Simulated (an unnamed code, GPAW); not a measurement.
Fitting the PBEsol energy curve of PtCu3

```
CELL_PARAMETERS angstrom
3.71000 0.00000 0.00000
0.00000 3.71000 0.00000
0.00000 0.00000 3.71000
ATOMIC_POSITIONS crystal
Pt 0.00000 0.00000 0.00000
Cu 0.50000 0.50000 0.00000
Cu 0.50000 0.00000 0.50000
Cu 0.00000 0.50000 0.50000
```

The cell was scaled at fixed shape and fractions and run with the unnamed code, all-electron LAPW, scalar-relativistic; PBEsol, k mesh 7 × 7 × 7 on the cell of 4 atoms, fermi-dirac occupations of 0.05 eV, no spin polarisation, no spin-orbit coupling. Energies are those that the program minimises, any entropy of the smearing included. For a metal such a mesh isn't converged to the digits shown.

```tsv
V (Å³/atom)	energy over the lowest row (meV/atom)
12.0002	5.82
12.2556	0.00
12.5109	0.99
12.7662	?
13.0215	20.26
13.2769	37.19
13.5322	58.21
```

Fit the third-order Birch-Murnaghan form, give V0, B0 and B′, and predict the energy left open.

With y = (V0/V)^(2/3), E = E0 + (9 V0 B0/16) [(y - 1)³ B′ + (y - 1)² (6 - 4y)]. Least squares through the rows shown give V0 = 12.3426 Å³/atom, E0 = -0.38 meV, B0 = 197.6 GPa (1 eV/Å³ = 160.218 GPa) and B′ = 5.13, with a largest miss of 0.01 meV. At V = 12.7662 the form with these constants gives 7.99 meV; the run gave 7.98 meV an atom. Other set-ups at this level, from all their volumes (Å³/atom, GPa): GPAW, PAW data sets generated for this functional: V0 12.453, B0 193.2.

The minimum lies between the two lowest rows, so the listed cell is slightly expanded relative to PBEsol equilibrium. The curve rises more steeply on compression than on expansion, as the positive B′ reflects: Pauli repulsion and the kinetic energy of the squeezed electrons grow quickly, while the cohesion from the sp electrons and Pt-Cu d hybridisation fades more gradually. Platinum's extended, incompletely filled 5d shell bonds more strongly than the nearly full 3d shell of copper, which probably makes the alloy stiffer than pure copper.

The close prediction of the omitted energy shows that the form interpolates well, but it is no test of extrapolation to high pressure, and B′ rests on only two compressed volumes. GPAW gives a larger volume and a lower bulk modulus, the usual pairing for a slightly weaker effective binding, possibly due to differences in the Pt or Cu data sets. The curve alone doesn't establish that this ordered arrangement is favoured over a disordered alloy or separation into the elements.

Wall-clock times with 4 atoms in the input: PBEsol equation of state in the unnamed code, 2.1 min on 2 threads of Intel Xeon Platinum 8375C (Ice Lake). Each time covers all that its run computed. The hosts were shared, so the times are rough. The unnamed code was a development build.
